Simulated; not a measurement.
# LuN: equation of state with LDA

Crystal: LuN.

```
CELL_PARAMETERS angstrom
0.00000 2.38300 2.38300
2.38300 0.00000 2.38300
2.38300 2.38300 0.00000
ATOMIC_POSITIONS crystal
Lu 0.00000 0.00000 0.00000
N 0.50000 0.50000 0.50000
```

```yaml
Program: an electronic-structure code
Task: equation of state
Functional: LDA
Potentials_or_basis: all-electron LAPW, scalar-relativistic
Basis_error_allowed: 0.001 eV/atom
k_mesh: 10 × 10 × 10
Occupations: fermi-dirac, width 0.05 eV
Spin: no spin polarisation
```

The equilibrium volume is 12.62 Å³/atom (rough: see the caveat) and the bulk modulus is 198 GPa (rough).

Energy against volume, from the lowest point:
```tsv
volume (Å³/atom)	energy (meV/atom)
12.720	0.00
12.991	6.02
13.262	18.21
13.532	35.94
13.803	58.64
14.074	85.83
14.344	117.00
```

All runs of the series together: 72 s on 1 thread of Arm Neoverse V2, on a shared host.

Caveat: the minimum lies near or beyond the end of the volumes run. The run has no spin-orbit coupling, so splittings on Lu are missing.
